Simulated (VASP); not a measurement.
# RbCl (Fm-3m) in VASP: notebook

RbCl is run at these levels: PBEsol, r2SCAN; tasks: single point.

Everything below comes from runs of VASP 6.6.1. Logs are shortened: lines on timing, memory, paths and dates and some standing lists are left out, and cuts for length are marked.

## (1) The cell of the first run

It takes space group Fm-3m (No. 225, cubic). The conventional cell has a = 6.579 Å, b = 6.579 Å, c = 6.579 Å, α = 90.00°, β = 90.00°, γ = 90.00°. Within 4.3 Å of Rb (site symmetry m-3m) lie 6 Cl at 3.29 Å. Cl (site symmetry m-3m) has 6 Rb at 3.29 Å within 4.3 Å.

## (2) Single point, PBEsol

Input file INCAR:

```
  PREC = Accurate
  ENCUT = 500
  EDIFF = 1E-6
  ISMEAR = 0
  SIGMA = 0.01
  LREAL = False
  LASPH = True
  NELM = 120
  ALGO = Normal
  ISIF = 2
  LWAVE = False
  LCHARG = False
  GGA = PS
  NBANDS = 15
  GGA_COMPAT = False
  LUSENCCL = False
```

Input file KPOINTS:

```
regular mesh
0
Gamma
  4 4 4
```

Input file POSCAR:

```
RbCl
1.0
    0.0000000000      3.2895000000      3.2895000000
    3.2895000000      0.0000000000      3.2895000000
    3.2895000000      3.2895000000      0.0000000000
Rb Cl
1 1
Direct
    0.0000000000      0.0000000000      0.0000000000
    0.5000000000      0.5000000000      0.5000000000
```

Potentials or basis: VASP PAW PBE potentials, release 64 (Rb_sv, Cl).

Launch:

```bash
$ cat potpaw_PBE.64/Rb_sv/POTCAR potpaw_PBE.64/Cl/POTCAR > POTCAR
$ mpirun -np 1 vasp_std > vasp.out
```

OUTCAR:

```text
PREC = Accurate
   ENCUT = 500
   EDIFF = 1E-6
   ISMEAR = 0
   LREAL = False
   LASPH = True
   NELM = 120
   ISIF = 2
   GGA = PS

 ion  position               nearest neighbor table
   1  0.000  0.000  0.000-   2 3.29   2 3.29   2 3.29   2 3.29   2 3.29   2 3.29
   2  0.500  0.500  0.500-   1 3.29   1 3.29   1 3.29   1 3.29   1 3.29   1 3.29

  LATTYP: Found a face centered cubic cell.
 ALAT       =     6.5790000000

  Lattice vectors:

 A1 = (   0.0000000000,   3.2895000000,   3.2895000000)
 A2 = (   3.2895000000,   0.0000000000,   3.2895000000)
 A3 = (   3.2895000000,   3.2895000000,   0.0000000000)

Analysis of symmetry for initial positions (statically):
=====================================================================
 Subroutine PRICEL returns:
 Original cell was already a primitive cell.

 Routine SETGRP: Setting up the symmetry group for a
 face centered cubic supercell.

 Subroutine GETGRP returns: Found 48 space group operations
 (whereof 48 operations were pure point group operations)
 out of a pool of 48 trial point group operations.

The static configuration has the point symmetry O_h .

Analysis of symmetry for dynamics (positions and initial velocities):
=====================================================================
 Subroutine PRICEL returns:
 Original cell was already a primitive cell.

 Routine SETGRP: Setting up the symmetry group for a
 face centered cubic supercell.

 Subroutine GETGRP returns: Found 48 space group operations
 (whereof 48 operations were pure point group operations)
 out of a pool of 48 trial point group operations.

The dynamic configuration has the point symmetry O_h .

 Subroutine INISYM returns: Found 48 space group operations
 (whereof 48 operations are pure point group operations),
 and found     1 'primitive' translations

----------------------------------------------------------------------------------------

                                     Primitive cell

  volume of cell :      71.1901

  direct lattice vectors                    reciprocal lattice vectors
     0.000000000  3.289500000  3.289500000    -0.151998784  0.151998784  0.151998784
     3.289500000  0.000000000  3.289500000     0.151998784 -0.151998784  0.151998784
     3.289500000  3.289500000  0.000000000     0.151998784  0.151998784 -0.151998784

  length of vectors
     4.652055513  4.652055513  4.652055513     0.263269617  0.263269617  0.263269617

  position of ions in fractional coordinates (direct lattice)
     0.000000000  0.000000000  0.000000000
     0.500000000  0.500000000  0.500000000

  ion indices of the primitive-cell ions
   primitive index   ion index
                 1           1
                 2           2

----------------------------------------------------------------------------------------

 KPOINTS: regular mesh

Automatic generation of k-mesh.
 Grid dimensions read from file:
 generate k-points for:    4    4    4

 Generating k-lattice:

  Cartesian coordinates                     Fractional coordinates (reciprocal lattice)
    -0.037999696  0.037999696  0.037999696     0.250000000  0.000000000  0.000000000
     0.037999696 -0.037999696  0.037999696     0.000000000  0.250000000  0.000000000
     0.037999696  0.037999696 -0.037999696     0.000000000  0.000000000  0.250000000

  Length of vectors
     0.065817404  0.065817404  0.065817404

  Shift w.r.t. Gamma in fractional coordinates (k-lattice)
     0.000000000  0.000000000  0.000000000

 Subroutine IBZKPT returns following result:
 ===========================================

 Found      8 irreducible k-points:

 Following reciprocal coordinates:
            Coordinates               Weight
  0.000000  0.000000  0.000000      1.000000
  0.250000  0.000000  0.000000      8.000000
  0.500000  0.000000  0.000000      4.000000
  0.250000  0.250000  0.000000      6.000000
  0.500000  0.250000  0.000000     24.000000
 -0.250000  0.250000  0.000000     12.000000
  0.500000  0.500000  0.000000      3.000000
 -0.250000  0.500000  0.250000      6.000000
   k-points           NKPTS =      8   k-points in BZ     NKDIM =      8   number of bands    NBANDS=     15
   number of dos      NEDOS =    301   number of ions     NIONS =      2
   total plane-waves  NPLWV =  46656
   dimension x,y,z NGX =    36 NGY =   36 NGZ =   36
   dimension x,y,z NGXF=    72 NGYF=   72 NGZF=   72
   ions per type =               1   1
   NGX,Y,Z   is equivalent  to a cutoff of  12.86, 12.86, 12.86 a.u.
   NGXF,Y,Z  is equivalent  to a cutoff of  25.73, 25.73, 25.73 a.u.
 SYSTEM =  unknown system
   PREC   = accura    normal or accurate (medium, high low for compatibility)
   ISTART =      0    job   : 0-new  1-cont  2-samecut
   ICHARG =      2    charge: 1-file 2-atom 10-const
   ISPIN  =      1    spin polarized calculation?
   LNONCOLLINEAR =      F non collinear calculations
   LSORBIT =      F    spin-orbit coupling
   LASPH  =      T    aspherical Exc in radial PAW
   ENCUT  =  500.0 eV  36.75 Ry    6.06 a.u.   8.48  8.48  8.48*2*pi/ulx,y,z
   NELM   =    120;   NELMIN=  2; NELMDL= -5     # of ELM steps
   EDIFF  = 0.1E-05   stopping-criterion for ELM
   LREAL  =      F    real-space projection
   EDIFFG = 0.1E-04   stopping-criterion for IOM
   NSW    =      0    number of steps for IOM
   IBRION =     -1    ionic relax: 0-MD 1-quasi-New 2-CG
   NFREE  =      0    steps in history (QN), initial steepest desc. (CG)
   ISIF   =      2    stress and relaxation
   ISYM   =      2    0-nonsym 1-usesym 2-fastsym
   POTIM  = 0.5000    time-step for ionic-motion
   TEBEG  =    0.0;   TEEND  =   0.0 temperature during run
   PSTRESS=    0.0 pullay stress
   NELECT =      16.0000    total number of electrons
   NUPDOWN=      -1.0000    fix difference up-down
   EMIN   =  10.00;   EMAX   =-10.00  energy-range for DOS
   EFERMI =   0.00;   METHOD = LEGACY
   ISMEAR =     0;   SIGMA  =   0.01  broadening in eV -4-tet -1-fermi 0-gaus
   EFERMI_NEDOS =   21; number of points for ismear=-14 and -15
   IALGO  =     38    algorithm
   IMIX   =      4    mixing-type and parameters
     AMIX     =   0.40;   BMIX     =  1.00
     AMIX_MAG =   1.60;   BMIX_MAG =  1.00
  volume/ion in A,a.u.               =      35.60       240.21
  Fermi-wavevector in a.u.,A,eV,Ry     =   0.995348  1.880935 13.479531  0.990718
  Thomas-Fermi vector in A             =   2.127362
   LORBIT       =      0    0 simple, 1 ext, 2 COOP (PROOUT), +10 PAW based schemes
   GGA     = PS    functional components
   LHFCALC =     F    Hartree Fock is set to
   AEXX    =    0.0000 exact exchange contribution
   IVDW    =     0    specifies the selected vdW correction
   LEPSILON=     F    determine dielectric tensor
   LRPA    =     F    only Hartree local field effects (RPA)
 non-spin polarized calculation
 Gauss-broadening in eV      SIGMA  =   0.01
  energy-cutoff  :      500.00
  volume of cell :       71.19
 maximum number of plane-waves:      1820
 NGX is ok and might be reduce to    36
   NGX = 17   NGY = 17   NGZ = 17

 number of electron      16.0000001 magnetization

 Free energy of the ion-electron system (eV)
  ---------------------------------------------------
  ext. energy  EPLUGINS =         0.00000000
  ---------------------------------------------------
  free energy    TOTEN  =        -6.89376020 eV

  energy without entropy =       -6.89376020  energy(sigma->0) =       -6.89376020

 E-fermi :  -1.8220     XC(G=0):  -7.5293

 val. band max:       -1.9465439149   @ k =   0.0000   0.0000   0.0000
 cond. band min:       2.8994713114   @ k =   0.0000   0.0000   0.0000
 fundamental gap:      4.8460152264
 Fermi energy:        -1.8220362562

 k-point     1 :       0.0000    0.0000    0.0000
  band No.  band energies     occupation
      1     -25.8214      2.00000
      2     -13.9161      2.00000
      3      -9.8812      2.00000
      4      -9.8812      2.00000
      5      -9.8812      2.00000
      6      -1.9465      2.00000
      7      -1.9465      2.00000
      8      -1.9465      2.00000
      9       2.8995      0.00000
     10       5.9599      0.00000
     11       5.9599      0.00000
     12       5.9599      0.00000
     13       6.9402      0.00000
     14       6.9402      0.00000
     15       9.9699      0.00000

 k-point     2 :       0.2500    0.0000    0.0000
  band No.  band energies     occupation
      1     -25.8132      2.00000
      2     -13.9484      2.00000
      3      -9.8875      2.00000
      4      -9.8875      2.00000
      5      -9.8675      2.00000
      6      -2.4443      2.00000
      7      -2.1278      2.00000
      8      -2.1278      2.00000
      9       4.1753      0.00000
     10       5.7159      0.00000
     11       6.7250      0.00000
     12       6.7250      0.00000
     13       7.8198      0.00000
     14       7.8198      0.00000
     15      11.6629      0.00000

 k-point     3 :       0.5000    0.0000    0.0000
  band No.  band energies     occupation
      1     -25.8049      2.00000
      2     -13.9802      2.00000
      3      -9.8937      2.00000
      4      -9.8937      2.00000
      5      -9.8543      2.00000
      6      -2.8379      2.00000
      7      -2.2958      2.00000
      8      -2.2958      2.00000
      9       5.6553      0.00000
     10       5.9240      0.00000
     11       8.1462      0.00000
     12       8.1462      0.00000
     13       9.3164      0.00000
     14       9.3164      0.00000
     15      10.0281      0.00000
[... 55 lines left out ...]
 k-point     7 :       0.5000    0.5000    0.0000
  band No.  band energies     occupation
      1     -25.8004      2.00000
      2     -13.8664      2.00000
      3     -10.1477      2.00000
      4      -9.9856      2.00000
      5      -9.9856      2.00000
      6      -2.2767      2.00000
      7      -2.0508      2.00000
      8      -2.0508      2.00000
      9       4.1399      0.00000
     10       6.0013      0.00000
     11       7.6179      0.00000
     12       8.0579      0.00000
     13       8.3709      0.00000
     14       9.7685      0.00000
     15       9.7685      0.00000

 k-point     8 :      -0.2500    0.5000    0.2500
  band No.  band energies     occupation
      1     -25.8001      2.00000
      2     -13.9001      2.00000
      3     -10.0670      2.00000
      4     -10.0670      2.00000
      5      -9.8689      2.00000
      6      -2.4021      2.00000
      7      -2.1926      2.00000
      8      -2.1926      2.00000
      9       5.6119      0.00000
     10       5.6119      0.00000
     11       7.3032      0.00000
     12       7.3167      0.00000
     13       9.5285      0.00000
     14       9.8139      0.00000
     15      10.2597      0.00000

------------------------ aborting loop because EDIFF is reached ----------------------------------------

  FORCE on cell =-STRESS in cart. coord.  units (eV):
  Direction    XX          YY          ZZ          XY          YZ          ZX
  --------------------------------------------------------------------------------------
  -------------------------------------------------------------------------------------
  Total       -0.1103014     -0.1103014     -0.1103014      0.0000000      0.0000000     -0.0000000
  in kB       -2.4824003     -2.4824003     -2.4824003      0.0000000      0.0000000     -0.0000000
  external PRESSURE =      -2.4824003 kB  Pullay stress =       0.0000000 kB

 VOLUME and BASIS-vectors are now :
 -----------------------------------------------------------------------------
  energy-cutoff  :      500.00
  volume of cell :       71.19
      direct lattice vectors                 reciprocal lattice vectors
     0.000000000  3.289500000  3.289500000    -0.151998784  0.151998784  0.151998784
     3.289500000  0.000000000  3.289500000     0.151998784 -0.151998784  0.151998784
     3.289500000  3.289500000  0.000000000     0.151998784  0.151998784 -0.151998784

 POSITION                                       TOTAL-FORCE (eV/Angst)
 -----------------------------------------------------------------------------------
      0.00000      0.00000      0.00000         0.000000     -0.000000      0.000000
      3.28950      3.28950      3.28950         0.000000      0.000000     -0.000000
 -----------------------------------------------------------------------------------
    total drift:                                0.000000      0.000000      0.000000

  FREE ENERGIE OF THE ION-ELECTRON SYSTEM (eV)
  ---------------------------------------------------
  free  energy   TOTEN  =        -6.8937601982 eV

  energy  without entropy=       -6.8937601982  energy(sigma->0) =       -6.89376020
```

It took 16 s on 1 × NVIDIA H100 80GB with 1 thread of AMD EPYC 7R13 (Zen 3), shared host; peak memory 1.3 GiB.

What came out:

```yaml
Free_energy: -6.8938 eV
Pressure: -0.2 GPa
Band_gap_on_the_k_mesh: 4.85 eV
```

Caveat: the PAW data sets were made with another functional, which shifts forces and pressure a little.

## (3) Single point, r2SCAN

POSCAR is that of step 2.

Input file INCAR.step1:

```
SYSTEM = RbCl
PREC = Accurate ; ENCUT = 550
ISMEAR = 0 ; SIGMA = 0.01
LREAL = .FALSE. ; LASPH = .TRUE.
NELM = 120 ; NBANDS = 15
GGA = PE ; ALGO = Normal
EDIFF = 1E-5 ; LWAVE = .TRUE.
LCHARG = .FALSE. ; GGA_COMPAT = .FALSE.
LUSENCCL = .FALSE.
```

Input file INCAR.step2:

```
SYSTEM = RbCl
PREC = Accurate ; ENCUT = 550
EDIFF = 1E-6 ; ISMEAR = 0
SIGMA = 0.01 ; LREAL = .FALSE.
LASPH = .TRUE. ; NELM = 120
ALGO = Normal ; ISIF = 2
LWAVE = .FALSE. ; LCHARG = .FALSE.
METAGGA = R2SCAN ; LMIXTAU = .TRUE.
NBANDS = 15 ; ISTART = 1
GGA_COMPAT = .FALSE. ; LUSENCCL = .FALSE.
```

Input file KPOINTS:

```
regular mesh
0
G
  4 4 4
  0 0 0
```

Potentials or basis: VASP PAW PBE potentials, release 64 (Rb_sv, Cl).

Launch:

```bash
$ cat potpaw_PBE.64/Rb_sv/POTCAR potpaw_PBE.64/Cl/POTCAR > POTCAR
$ cp INCAR.step1 INCAR
$ mpirun -np 1 vasp_std > vasp.out
$ cp INCAR.step2 INCAR
$ mpirun -np 1 vasp_std > vasp.out
```

Wall time 29 s (1 × NVIDIA H100 80GB with 1 thread of AMD EPYC 7R13 (Zen 3), shared host); peak memory 1.3 GiB.

It converged, with:

```
Free energy            : -24.3844 eV
Pressure               : 0.3 GPa
Band gap on the k mesh : 5.60 eV
```

Levels at points of the mesh, in eV from the valence-band top:
```tsv
k point	band 5	band 6	band 7	band 8	band 9	band 10	band 11	band 12
(0.00, 0.00, 0.00)	-8.14	0.00	0.00	0.00	5.60	8.61	8.61	8.61
(0.50, 0.00, 0.00)	-8.11	-0.85	-0.33	-0.33	8.22	8.54	10.91	10.91
(0.50, 0.50, 0.00)	-8.24	-0.33	-0.10	-0.10	6.66	8.91	10.22	10.95
```

Caveat: the PAW data sets were made with another functional, which shifts forces and pressure a little. r2SCAN opens gaps a little over a GGA but as a rule still falls short of measured ones.
